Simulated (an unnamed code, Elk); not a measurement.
**Do two all-electron codes agree on ThPb3?**

```xyz
4
Lattice="4.8550 0.0000 0.0000 0.0000 4.8550 0.0000 0.0000 0.0000 4.8550" Properties=species:S:1:pos:R:3 pbc="T T T"
Th    0.0000    0.0000    0.0000
Pb    0.0000    2.4275    2.4275
Pb    2.4275    0.0000    2.4275
Pb    2.4275    2.4275    0.0000
```

Atom numbers follow the list: Th1, Pb2, Pb3, Pb4.

The conventional cell has a = 4.855 Å, b = 4.855 Å, c = 4.855 Å, α = 90.00°, β = 90.00°, γ = 90.00°. Th (atom 1) is surrounded by 12 Pb at 3.43 Å. Pb (atom 2) has 4 Th at 3.43 Å and 8 Pb at 3.43 Å as nearest neighbours.

The cell is COD entry 2310897, as deposited and not checked against the literature; nothing was relaxed.

Spin–orbit coupling is left out, though it moves levels of the heavy atoms by tenths of an eV or more.

Levels of theory: DFT, PBE, all-electron LAPW, scalar-relativistic (unnamed code); DFT, PBE, all-electron APW+lo, Dirac cores, scalar-relativistic bands (Elk 11.2.3 with local patches).

For LAPW: a Γ-centred 9×9×9 k mesh, Fermi–Dirac smearing of 0.08 eV, basis error target 1 meV/atom, no spin polarisation. Elk uses a Γ-centred 6×6×6 k mesh, Fermi–Dirac smearing of 0.0544 eV, R·Kmax = 8 on the mean sphere radius, lmax = 10; local orbitals for empty d or f shells were added to the species files.

Levels are in eV from the Fermi level of each run, named by the unnamed code's filling and matched by band index.

| quantity | unnamed code | Elk | difference |
| --- | --- | --- | --- |
| third level below zero at X (0.000, 0.500, 0.000) | -0.740 | -0.709 | +0.031 |
| highest filled level at X (0.000, 0.500, 0.000) | -0.273 | -0.232 | +0.041 |
| lowest empty level at X (0.000, 0.500, 0.000) | 0.557 | 0.592 | +0.035 |
| third empty level at X (0.000, 0.500, 0.000) | 1.547 | 1.601 | +0.054 |
| third level below zero at M (0.500, 0.500, 0.000) | -1.743 | -1.708 | +0.035 |
| highest filled level at M (0.500, 0.500, 0.000) | -0.078 | -0.053 | +0.025 |
| lowest empty level at M (0.500, 0.500, 0.000) | 0.011 | 0.054 | +0.043 |
| third empty level at M (0.500, 0.500, 0.000) | 1.515 | 1.568 | +0.053 |
| third level below zero at Γ (0.000, 0.000, 0.000) | -2.584 | -2.560 | +0.024 |
| lowest empty level at Γ (0.000, 0.000, 0.000) | 0.208 | 0.259 | +0.051 |

How closely do the listed levels (all under 8 eV) agree, and where least?

On average within 39 meV; the largest difference is 54 meV, for the third empty level at X (0.000, 0.500, 0.000). Mesh, smearing or basis can differ between the runs, so the differences give a measure of numerical error and don't rank the programs.

Wall time of the runs with 4 atoms in the input: unnamed code, 1.8 min on one thread (processor not recorded). Some hosts were shared, and the unnamed code was a development build.
